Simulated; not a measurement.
A 5-atom cell of Rb2PtC2 (P-3m1) from a materials database, relaxed with r2SCAN, was run under altered settings. All numbers are computed, without spin polarisation but where a row says otherwise.

```yaml
crystal:
  lattice:
    - [5.38758, 0.00000, 0.00000]
    - [-2.69379, 4.66578, 0.00000]
    - [0.00000, 0.00000, 5.22075]
  atoms:
    - { symbol: Rb, position: [0.33333, 0.66667, 0.28012] }
    - { symbol: Rb, position: [0.66667, 0.33333, 0.71988] }
    - { symbol: Pt, position: [0.00000, 0.00000, 0.00000] }
    - { symbol: C, position: [0.00000, 0.00000, 0.62105] }
    - { symbol: C, position: [0.00000, 0.00000, 0.37895] }
```

The base run's other keys:
```yaml
kpoints:
  mp_grid: { grid: [6, 6, 2] }
hamiltonian:
  xc: hse06
scf:
  occupations: { method: fixed }
  n_extra_bands: 5
```

It takes 17 iterations with 2579 plane waves at 420 eV and 14 k points, and leaves a mean stress of +1.06 GPa. The gap over this mesh is 1.855 eV. It ran on 4 threads of Intel(R) Xeon(R) Platinum 8488C (Sapphire Rapids), on a shared host.

Outcomes, with energy and stress as changes against the base:
```
                setting    outcome  ΔF (meV/atom)  Δ mean stress (GPa)  gap on the mesh (eV)  iterations  wall time
hamiltonian.xc: lc_wpbe  converged              –                 -0.5                 6.282          20       47 s
   scf.n_extra_bands: 1  converged            0.0                  0.0                 1.855          17       36 s
```
A dash marks a value that wasn't obtained or can't be compared. Stress is positive in compression. The base took 29 s. The base's mesh is coarse for a hybrid, so its own values aren't converged.

- hamiltonian.xc: lc_wpbe. The mean stress moves by -0.5 GPa and the gap on the mesh by +4.428 eV (to 6.282). It's another functional on the same cell, so totals aren't comparable.

Within 1 meV an atom, 0.1 GPa and 0.005 eV of the base stay: scf.n_extra_bands: 1.

Spin-orbit coupling is left out, which matters wherever the heavy atoms make up the band edges.

The stress of a hybrid is loosely converged in these runs.

The meshes of the hybrids are coarse, so their gaps aren't converged to the digits shown.
